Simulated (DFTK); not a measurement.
# InTe (Fm-3m) in DFTK: equation of state

How stiff is InTe in PBEsol, and what volume does it want? The cell is scaled to several volumes.

All numbers are computed with DFTK 0.8.2; they aren't measurements. Logs are shortened: lines on timing, memory, paths and dates and some standing lists are left out, and cuts for length are marked.

**1. The structure**

It takes space group Fm-3m (No. 225, cubic). Conventional cell: a = 6.160 Å, b = 6.160 Å, c = 6.160 Å, α = 90.00°, β = 90.00°, γ = 90.00°. Te (site symmetry m-3m) is surrounded by 6 In at 3.08 Å. In (site symmetry m-3m) is surrounded by 6 Te at 3.08 Å.

**2. Equation of state, PBEsol**

Contents of run.jl:

```julia
using DFTK
using PseudoPotentialData
using Unitful, UnitfulAtomic
using LinearAlgebra, Printf
include("save.jl")
disable_threading()

# lattice vectors are the columns
lattice = austrip(1u"Å") * [           0.0           3.08           3.08;
                     3.08            0.0           3.08;
                     3.08           3.08            0.0]
symbols   = [:Te, :In]
positions = [[0.5, 0.5, 0.5],
             [0.0, 0.0, 0.0]]
pseudopotentials = PseudoFamily("dojo.nc.sr.pbesol.v0_4_1.standard.upf")
elements = Dict(s => ElementPsp(s, pseudopotentials) for s in unique(symbols))
atoms    = [elements[s] for s in symbols]

build_model(lattice, positions; symmetries=true) =
    model_DFT(lattice, atoms, positions;
              functionals=PBEsol(),
              temperature=austrip(0.05u"eV"),
              smearing=Smearing.FermiDirac(),
              symmetries)
Ecut  = 40.0  # hartree
kgrid = [8, 8, 8]
tol   = 1e-6
to_GPa = ustrip(uconvert(u"GPa", 1u"hartree/bohr^3"))

results["points"] = []
for scale in [0.94, 0.96, 0.98, 1.0, 1.02, 1.04, 1.06]
    println("\n=== scale = ", scale)
    model = build_model(cbrt(scale) * lattice, positions)
    basis = PlaneWaveBasis(model; Ecut, kgrid)
    t0 = time()
    scfres = self_consistent_field(basis;
                                   tol,
                                   nbandsalg=AdaptiveBands(model; n_bands_converge=19))
    seconds = time() - t0
    @printf "SCF: %d iterations, %.1f s\n" scfres.n_iter seconds
    forces = compute_forces_cart(scfres)
    stress = compute_stresses_cart(scfres)
    @printf "V = %.5f Å^3  F = %.8f Ha  max force = %.5f eV/Å  p = %.4f GPa\n" ustrip(auconvert(u"Å^3", model.unit_cell_volume)) scfres.energies.total ustrip(auconvert(u"eV/Å", maximum(norm, forces))) (-tr(stress) / 3 * to_GPa)
    push!(results["points"], save_scf!(scfres; forces, stress, d=Dict{String,Any}("seconds" => seconds, "n_matvec" => get(scfres, :n_matvec, 0))))
end

# third-order Birch-Murnaghan fit in x = V^(-2/3)
V = [0.94, 0.96, 0.98, 1.0, 1.02, 1.04, 1.06] * abs(det(lattice))
E = [p["total"] for p in results["points"]]
x = V .^ (-2 / 3)
c = [x .^ 0 x x .^ 2 x .^ 3] \ E
Δ = c[3]^2 - 3c[2] * c[4]
if Δ > 0
    x0 = (-c[3] + sqrt(Δ)) / 3c[4]
    B0 = 4 / 9 * x0^(7 / 2) * (2c[3] + 6c[4] * x0)
    @printf "V0 = %.4f Å^3  B0 = %.2f GPa\n" ustrip(auconvert(u"Å^3", x0^(-3 / 2))) B0 * to_GPa
end
```

Potentials or basis: dojo.nc.sr.pbesol.v0_4_1.standard.upf (PBEsol).

Command:

```
$ julia --threads=1 run.jl  # save.jl only writes the numbers to a file and isn't shown; printed stress counts tension as positive; times include loading and compiling
```

Log:

```text
=== scale = 0.94
n     Energy            log10(ΔE)   log10(Δρ)   Diag   Δtime
---   ---------------   ---------   ---------   ----   ------
  1   -170.9918407232                   -1.20    5.9    10.5s
  2   -170.9959463473       -2.39       -1.67    1.0    3.94s
  3   -170.9962960320       -3.46       -2.00    2.6    4.82s
  4   -170.9963187185       -4.64       -2.58    1.6    4.07s
  5   -170.9963246087       -5.23       -3.29    2.4    5.02s
  6   -170.9963247370       -6.89       -3.38    2.5    5.70s
  7   -170.9963248131       -7.12       -4.02    1.1    3.85s
  8   -170.9963248253       -7.91       -4.91    2.4    4.94s
  9   -170.9963248256       -9.49       -5.16    3.0    5.50s
 10   -170.9963248257      -10.41       -5.83    1.5    4.02s
[... 57 further cycles ...]
  2   -170.9965154944       -2.35       -1.66    1.0    3.98s
  3   -170.9969322112       -3.38       -1.98    2.6    5.87s
  4   -170.9969629541       -4.51       -2.55    1.6    4.52s
  5   -170.9969697382       -5.17       -3.25    2.4    5.55s
  6   -170.9969698639       -6.90       -3.37    2.4    6.12s
  7   -170.9969699445       -7.09       -4.01    1.2    4.16s
  8   -170.9969699558       -7.95       -4.90    2.4    5.33s
  9   -170.9969699562       -9.45       -5.12    2.7    6.49s
 10   -170.9969699562      -10.30       -5.77    1.5    4.41s
 11   -170.9969699562      -11.38       -6.48    2.6    6.21s
SCF: 11 iterations, 63.1 s
V = 61.94240 Å^3  F = -170.99696996 Ha  max force = 0.00000 eV/Å  p = -2.2731 GPa
V0 = 58.7056 Å^3  B0 = 47.97 GPa
```

It took 15 min on 1 thread of Intel Xeon 6975P-C (Granite Rapids), shared host; peak memory 2 GiB.

What came out:

* Equilibrium volume: 29.35 Å³/atom
* Bulk modulus: 48 GPa
* Pressure derivative of the bulk modulus: 5.0

Energy against volume, from the lowest point:
| volume (Å³/atom) | energy (meV/atom) |
| --- | --- |
| 27.465 | 20.68 |
| 28.049 | 9.39 |
| 28.634 | 2.67 |
| 29.218 | 0.00 |
| 29.802 | 0.90 |
| 30.387 | 4.98 |
| 30.971 | 11.90 |

The run has no spin-orbit coupling, so splittings on Te are missing. Zero-point motion and thermal expansion aren't in these numbers.

**3. Single point, PBEsol, 27.47 Å³/atom (volume scaled by 0.94)**

run.jl is that of step 2.

Potentials or basis: dojo.nc.sr.pbesol.v0_4_1.standard.upf (PBEsol).

Command:

```
$ julia --threads=1 run.jl  # one pass of the loop, scale = 0.94; save.jl only writes the numbers to a file and isn't shown; printed stress counts tension as positive; times include loading and compiling
```

Log:

```text
=== scale = 0.94
n     Energy            log10(ΔE)   log10(Δρ)   Diag   Δtime
---   ---------------   ---------   ---------   ----   ------
  1   -170.9918407232                   -1.20    5.9    10.5s
  2   -170.9959463473       -2.39       -1.67    1.0    3.94s
  3   -170.9962960320       -3.46       -2.00    2.6    4.82s
  4   -170.9963187185       -4.64       -2.58    1.6    4.07s
  5   -170.9963246087       -5.23       -3.29    2.4    5.02s
  6   -170.9963247370       -6.89       -3.38    2.5    5.70s
  7   -170.9963248131       -7.12       -4.02    1.1    3.85s
  8   -170.9963248253       -7.91       -4.91    2.4    4.94s
  9   -170.9963248256       -9.49       -5.16    3.0    5.50s
 10   -170.9963248257      -10.41       -5.83    1.5    4.02s
[... 57 further cycles ...]
  2   -170.9965154944       -2.35       -1.66    1.0    3.98s
  3   -170.9969322112       -3.38       -1.98    2.6    5.87s
  4   -170.9969629541       -4.51       -2.55    1.6    4.52s
  5   -170.9969697382       -5.17       -3.25    2.4    5.55s
  6   -170.9969698639       -6.90       -3.37    2.4    6.12s
  7   -170.9969699445       -7.09       -4.01    1.2    4.16s
  8   -170.9969699558       -7.95       -4.90    2.4    5.33s
  9   -170.9969699562       -9.45       -5.12    2.7    6.49s
 10   -170.9969699562      -10.30       -5.77    1.5    4.41s
 11   -170.9969699562      -11.38       -6.48    2.6    6.21s
SCF: 11 iterations, 63.1 s
V = 61.94240 Å^3  F = -170.99696996 Ha  max force = 0.00000 eV/Å  p = -2.2731 GPa
V0 = 58.7056 Å^3  B0 = 47.97 GPa
```

Wall time 59 s (1 thread of Intel Xeon 6975P-C (Granite Rapids), shared host).

Results:

```yaml
Free_energy: -4653.0470 eV
Pressure: 3.8 GPa
Band_gap_on_the_k_mesh: none (metal or under the smearing width)
```

**4. Single point, PBEsol, 28.05 Å³/atom (volume scaled by 0.96)**

run.jl is that of step 3.

Command:

```
$ julia --threads=1 run.jl  # one pass of the loop, scale = 0.96; save.jl only writes the numbers to a file and isn't shown; printed stress counts tension as positive; times include loading and compiling
```

Wall time 64 s (1 thread of Intel Xeon 6975P-C (Granite Rapids), shared host).

Results (log left out):

* Free energy: -4653.0696 eV
* Pressure: 2.4 GPa
* Band gap on the k mesh: none (metal or under the smearing width)

**5. Single point, PBEsol, 28.63 Å³/atom (volume scaled by 0.98)**

run.jl is that of step 4.

Command:

```
$ julia --threads=1 run.jl  # one pass of the loop, scale = 0.98; save.jl only writes the numbers to a file and isn't shown; printed stress counts tension as positive; times include loading and compiling
```

Run time: 60 s. Hardware: 1 thread of Intel Xeon 6975P-C (Granite Rapids), shared host.

It converged, with:

| Item | Value |
| --- | --- |
| Free energy | -4653.0830 eV |
| Pressure | 1.2 GPa |
| Band gap on the k mesh | none (metal or under the smearing width) |

**6. Single point, PBEsol, 29.22 Å³/atom**

run.jl is that of step 5.

Potentials or basis: dojo.nc.sr.pbesol.v0_4_1.standard.upf (PBEsol).

Command:

```
$ julia --threads=1 run.jl  # one pass of the loop, scale = 1.0; save.jl only writes the numbers to a file and isn't shown; printed stress counts tension as positive; times include loading and compiling
```

Run time: 61 s. Hardware: 1 thread of Intel Xeon 6975P-C (Granite Rapids), shared host.

The run converged. Its results:

- Free energy: -4653.0884 eV
- Pressure: 0.2 GPa
- Band gap on the k mesh: none (metal or under the smearing width)

**7. Single point, PBEsol, 29.80 Å³/atom (volume scaled by 1.02)**

run.jl is that of step 6.

Command:

```
$ julia --threads=1 run.jl  # one pass of the loop, scale = 1.02; save.jl only writes the numbers to a file and isn't shown; printed stress counts tension as positive; times include loading and compiling
```

Run time: 61 s. Hardware: 1 thread of Intel Xeon 6975P-C (Granite Rapids), shared host.

It converged, with:

| Property | Result |
| --- | --- |
| Free energy | -4653.0866 eV |
| Pressure | -0.7 GPa |
| Band gap on the k mesh | none (metal or under the smearing width) |

**8. Single point, PBEsol, 30.39 Å³/atom (volume scaled by 1.04)**

run.jl is that of step 7.

Command:

```
$ julia --threads=1 run.jl  # one pass of the loop, scale = 1.04; save.jl only writes the numbers to a file and isn't shown; printed stress counts tension as positive; times include loading and compiling
```

Wall time 62 s (1 thread of Intel Xeon 6975P-C (Granite Rapids), shared host).

Results (log left out):

```yaml
Free_energy: -4653.0784 eV
Pressure: -1.5 GPa
Band_gap_on_the_k_mesh: none (metal or under the smearing width)
```

**9. Single point, PBEsol, 30.97 Å³/atom (volume scaled by 1.06)**

run.jl is that of step 8.

Potentials or basis: dojo.nc.sr.pbesol.v0_4_1.standard.upf (PBEsol).

Command:

```
$ julia --threads=1 run.jl  # one pass of the loop, scale = 1.06; save.jl only writes the numbers to a file and isn't shown; printed stress counts tension as positive; times include loading and compiling
```

It took 63 s on 1 thread of Intel Xeon 6975P-C (Granite Rapids), shared host.

Results (log left out):

- Free energy: -4653.0646 eV
- Pressure: -2.3 GPa
- Band gap on the k mesh: none (metal or under the smearing width)
